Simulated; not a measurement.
## RbTlP2H4O8: ⁸⁷Rb NMR of the central transition

Cell: a computed structure from the Materials Project (it need not be an observed phase), atoms as given.

```
Rb Tl H P O
1.0
     6.56867    0.00000    0.00000
     0.00000    4.60681    0.00000
    -0.46037    0.00000   14.49583
Rb Tl H P O
2 2 8 4 16
Direct
  0.73868 0.00967 0.12179
  0.26132 0.50967 0.87821
  0.26161 0.99718 0.38316
  0.73839 0.49718 0.61684
  0.75780 0.98470 0.43135
  0.24220 0.48470 0.56865
  0.24213 0.01303 0.07035
  0.75787 0.51303 0.92965
  0.00323 0.50035 0.24869
  0.99677 0.00035 0.75131
  0.49720 0.49829 0.24915
  0.50280 0.99829 0.75085
  0.75809 0.52243 0.37189
  0.24191 0.02243 0.62811
  0.24205 0.47691 0.12849
  0.75795 0.97691 0.87151
  0.60528 0.65559 0.29948
  0.39472 0.15559 0.70052
  0.39810 0.34541 0.20004
  0.60190 0.84541 0.79996
  0.95192 0.40805 0.32490
  0.04808 0.90805 0.67510
  0.04705 0.58673 0.17611
  0.95295 0.08673 0.82389
  0.82667 0.78070 0.43922
  0.17333 0.28070 0.56078
  0.17374 0.21845 0.06228
  0.82627 0.71845 0.93772
  0.66599 0.28088 0.43034
  0.33401 0.78088 0.56966
  0.33132 0.72163 0.07121
  0.66868 0.22163 0.92879
```

Sites (sets of like atoms) are named by element and the number of their first atom in this list.

Level of theory: DFT, r2SCAN, plane waves and PAW, scalar-relativistic, 500 eV cutoff, Γ-centred 4×5×2 k-points, Fermi–Dirac smearing 0.02 eV.

⁸⁷Rb has I = 3/2 and Q = 133.5 mb (Pyykkö 2018); at 23.5 T its Larmor frequency is ν₀ = 328.6 MHz. Only the quadrupole interaction is simulated: positions count from each site's isotropic chemical shift, and J coupling is left out, as are shift anisotropy and dipolar coupling, which fast spinning averages.

Task: What does the ⁸⁷Rb spectrum (fast magic-angle spinning) show for each site?

Result: 

```json
{"site": "Rb", "first shell": "8 O at 2.90–3.42 Å; also 2 O at 3.71–3.90 Å", "C_Q (MHz)": "11.8", "η": "0.66", "P_Q (MHz)": "12.6", "δ_QIS (ppm)": "-36.8", "breadth (kHz)": "27.8"}
```

δ_QIS = −(ν_Q²/30ν₀²)[I(I+1) − 3/4](1 + η²/3) × 10⁶ ppm with ν_Q = 3|C_Q|/[2I(2I−1)]; it falls as 1/B₀² in ppm, and the breadth as 1/B₀ in kHz.

The broadest static pattern spans 88 kHz. The table holds for spinning faster than that; slower spinning leaves sidebands.

The largest force is 0.7 eV/Å, so the atoms aren't at the calculated equilibrium and relaxing them would move these values. Without spin–orbit coupling (the program notes it for Rb) the gradients can shift by some per cent, and by up to a factor of two, as the program warns.

Cost: a run of the calculation behind this (32 atoms in its input) took 2 min on one thread of Intel Xeon 6975P-C (Granite Rapids), with a peak memory of 1.8 GiB. Command: `dft run input.yaml --threads 1 --pin off --max-ram 2560MiB --backend cpu --events-out ev --progress --plain --runs-dir out`. The host was shared, and the program was a development build.
